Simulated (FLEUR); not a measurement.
The system is MnBr2.

```xyz
3
Lattice="3.8200 0.0000 0.0000 -1.9100 3.3082 0.0000 0.0000 0.0000 6.1900" Properties=species:S:1:pos:R:3 pbc="T T T"
Br    1.9100    1.1027    4.6425
Br    0.0000    2.2055    1.5475
Mn    0.0000    0.0000    0.0000
```

* Program: FLEUR MaX-R8.1 (later development tree)
* Task: single point
* Functional: PBEsol
* Potentials or basis: all-electron
* Basis: FLAPW
* Kmax: 4.28 1/bohr
* k mesh: 8 × 8 × 5
* Occupations: fermi-dirac, width 0.05 eV
* Spin: collinear spin, ferromagnetic start
* Starting moments: [0.0, 0.0, 4.001] μB
* Gmax: 13.3 1/bohr
* Muffin-tin radii: Br 2.29, Mn 2.29 bohr
* lmax: Br 9, Mn 9
* lnonsphr: Br 9, Mn 9
* Local orbitals a species: Br 5, Mn 5
* Max iterations: 60
* Mixing factor: 0.05
* Mixer: Anderson

On this cell: largest force 0.402 eV/Å; net moment 5.00 μB per cell; site moments Br +0.11; Mn +4.41 μB; band gap on the k mesh 1.36 eV, indirect (least direct gap 1.44 eV).

The same run follows on a disturbed copy (atoms moved at random, drawn with an rms of 0.05 Å):

```
CELL_PARAMETERS angstrom
3.82000 0.00000 0.00000
-1.91000 3.30822 0.00000
0.00000 0.00000 6.19000
ATOMIC_POSITIONS crystal
Br 0.66800 0.34008 0.75358
Br 0.34828 0.68237 0.24341
Mn 0.99953 0.99241 0.99940
```

Q: What changes?

A: The energy moves by -4.6 meV/atom; largest force 0.226 eV/Å; net moment 5.00 μB per cell; site moments Br +0.11; Mn +4.40 μB; band gap on the k mesh 1.31 eV, indirect (least direct gap 1.39 eV).

Forces in eV/Å, atoms in the order of the input:
```
Br   0.033 -0.044  0.219
Br  -0.036 -0.091 -0.174
Mn   0.003  0.135 -0.045
```

Caveats: an odd mesh through Γ misses points on the zone boundary, where band edges often lie; the cell's inner coordinates are idealised or old, which leaves forces on the atoms.

Run times: of two timed runs behind this (PBEsol single point; inputs of 3 atoms), the shorter took 2.3 min of wall time and the longer 28 min, on 4 MPI ranks of Intel Xeon Platinum 8488C (Sapphire Rapids). Launch command: `inpgen -f crystal.txt -profile fastHighL; mpirun -n 4 fleur_MPI -pe_per_kpt 1`. The hosts were shared with other jobs, which can slow a run.
